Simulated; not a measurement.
## ScF3 under changes of volume

One of the cells (16.150 Å³/atom); the others are scaled copies at fixed shape and fractional positions:

```
CELL_PARAMETERS angstrom
4.01245 0.00000 0.00000
0.00000 4.01245 0.00000
0.00000 0.00000 4.01245
ATOMIC_POSITIONS crystal
Sc 0.00000 0.00000 0.00000
F 0.00000 0.00000 0.50000
F 0.00000 0.50000 0.00000
F 0.50000 0.00000 0.00000
```

| Quantity | Value |
| --- | --- |
| Program | unnamed code |
| Functional | PBE |
| Potentials or basis | all-electron LAPW, scalar-relativistic |
| Cutoff | 384 eV (chosen from the basis error) |
| Basis error allowed | 0.001 eV/atom |
| k mesh | 7 × 7 × 7 |
| Occupations | fermi-dirac, width 0.05 eV |
| Spin | no spin polarisation |

| volume (Å³/atom) | energy over the lowest point (meV/atom) | pressure (GPa) | gap on the mesh (eV) |
| --- | --- | --- | --- |
| 15.181 | 50.41 | 11.1 | 6.70 |
| 15.504 | 30.84 | 8.4 | 6.59 |
| 15.827 | 16.52 | 5.9 | 6.48 |
| 16.150 | ? | ? | ? |
| 16.473 | 1.54 | 1.7 | 6.27 |
| 16.796 | 0.00 | -0.1 | 6.16 |
| 17.119 | 1.92 | -1.7 | 6.06 |

Q: What does the run at 16.150 Å³/atom give?

A: Energy over the lowest point 6.91 meV/atom; pressure 3.7 GPa; gap on the mesh 6.37 eV.

Worked out: A Birch-Murnaghan fit of order 3 (a polynomial in V^(-2/3)) to the other rows has its minimum at 16.77 Å³/atom with B0 = V·E''(V) = 90 GPa and B' = 4.4. It gives 6.90 meV/atom at 16.150 Å³/atom, against the run's 6.91, and -dE/dV = 3.7 GPa, against 3.7. A straight line through the other rows of the gap, of slope -5.33 eV per unit of ln V, gives 6.37 eV, against the run's 6.37.

Energies are extrapolated to zero smearing.

Caveats: an odd mesh through Γ misses points on the zone boundary, where band edges often lie.

Run times: 7 timed runs behind this (PBE single point; inputs of 4 atoms) needed 14 to 15 s of wall time each (median 14 s), on 2 threads of Intel Xeon at 2.5 GHz (Skylake/Cascade Lake). Launch command: `dft run input.yaml --threads 2 --pin off --max-ram 6144MiB --backend cpu --events-out ev --progress --plain --runs-dir out`. The hosts were shared, and the program was a development build.
